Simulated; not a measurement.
CsH: moving Cs off its site

CsH, Fm-3m, a = 6.376 Å (as given, not relaxed at this level: -0.5 GPa). The program: PBEsol, PAW, 420 eV, Γ-centred 8×8×8 mesh on 2 atoms, Gaussian smearing 0.05 eV; no spin polarisation.

```
CELL_PARAMETERS angstrom
0.00000 3.18800 3.18800
3.18800 0.00000 3.18800
3.18800 3.18800 0.00000
ATOMIC_POSITIONS crystal
Cs 0.00000 0.00000 0.00000
H 0.50000 0.50000 0.50000
```

Atom 1 (Cs) moves by x along the unit vector (0.000, 1.000, 0.000), with its periodic images; all else is held. y is the free energy of the cell over the start, F the force along the path summed over the moved atoms. Symmetry makes y even in x.

| x (Å) | y (meV) | F (eV/Å) |
| --- | --- | --- |
| -0.200 | ? | ? |
| -0.100 | 2.39 | 0.05 |
| 0.000 | 0.00 | 0.00 |
| 0.025 | 0.15 | -0.01 |
| 0.050 | 0.59 | -0.02 |
| 0.075 | 1.33 | -0.04 |
| 0.125 | 3.76 | -0.06 |
| 0.150 | 5.46 | -0.08 |
| 0.175 | 7.52 | -0.09 |

Q: Fit y = c2 x² + c4 x⁴ to the energies of the other rows, give the force constant, and predict energy and force of the missing row.

A: Least squares on the rows shown. y = 235.3 x² + 333.0 x⁴. The force constant is 2 c2 = 0.471 eV/Å² (for all images moving together, not for a lone atom). With two atoms in a cubic cell this is the optical mode at Γ without the LO field: ω = 521.5 √(2 c2/μ) = 358 cm⁻¹ for μ = 1.00 u. The force −dy/dx at the missing row is 0.10 eV/Å (computed 0.10). At x = -0.200 the fit asked for gives 9.94 meV. The run gave 9.95 meV, so the fit is 0.01 meV too low, a small miss on the scale of the series.

Timing: 9 of the runs behind this (PBEsol single point; inputs of 2 atoms) took 1.3 to 4.9 s of wall time each (median 3.5 s), on one thread (processor not recorded). The program was a development build.
